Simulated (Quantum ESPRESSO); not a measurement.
EuF2:

```
Eu F
1.0
     0.00000    2.89800    2.89800
     2.89800    0.00000    2.89800
     2.89800    2.89800    0.00000
Eu F
1 2
Direct
  0.00000 0.00000 0.00000
  0.75000 0.75000 0.75000
  0.25000 0.25000 0.25000
```

```yaml
Program: Quantum ESPRESSO 7.5
Task: single point
Functional: PBEsol
Potentials_or_basis: SSSP 1.3 efficiency PBE
Cutoff: 748 eV
Density_cutoff: 5987 eV
k_mesh: 8 × 8 × 8
Occupations: fermi-dirac, width 0.05 eV
Spin: collinear spin, ferromagnetic start
Starting_moments: "[7.0, 0.0, 0.0] μB"
```

On this cell: pressure -0.9 GPa; largest force zero by symmetry; net moment 7.00 μB per cell; site moments Eu +6.66; F +0.00 μB; band gap on the k mesh none (metal or under the smearing width).

The same run follows on a disturbed copy (atoms moved at random, drawn with an rms of 0.05 Å):

```xyz
3
Lattice="0.0000 2.8980 2.8980 2.8980 0.0000 2.8980 2.8980 2.8980 0.0000" Properties=species:S:1:pos:R:3 pbc="T T T"
Eu    0.0030    0.0472   -0.0190
F     4.3413    4.3654    4.3073
F     1.4678    1.4306    1.4551
```

Task: What does the disturbed cell give?

Result: The energy (extrapolated to zero smearing) moves by +3.0 meV/atom; pressure -0.8 GPa; largest force 0.236 eV/Å; net moment 7.00 μB per cell; site moments Eu +6.64; F +0.00 μB; band gap on the k mesh none (metal or under the smearing width).

Forces on the atoms (eV/Å):
```
Eu   0.032 -0.150  0.019
F    0.054 -0.024  0.114
F   -0.086  0.174 -0.134
```

Stress tensor (GPa, compression positive):
```
-0.79 -0.49  0.39
-0.49 -0.80 -0.27
 0.39 -0.27 -0.77
```

Caveats: the potentials were made for another functional, which shifts forces and pressure; spin-orbit coupling is left out, which moves the levels of the heavy elements; a cell with one magnetic atom can't hold antiferromagnetic order, which such compounds often take; without U or exact exchange the f levels are misplaced, which can close gaps and shift moments and volumes.

Of two timed runs behind this (PBEsol single point; inputs of 3 atoms), the shorter took 84 s of wall time and the longer 6.6 min, on 2 MPI ranks of Arm Neoverse V2. Launch command of the longer: `OMP_NUM_THREADS=1 mpirun -n 2 pw.x -nk 2 -in pw.in > pw.out`. The hosts were shared with other jobs, which can slow a run.
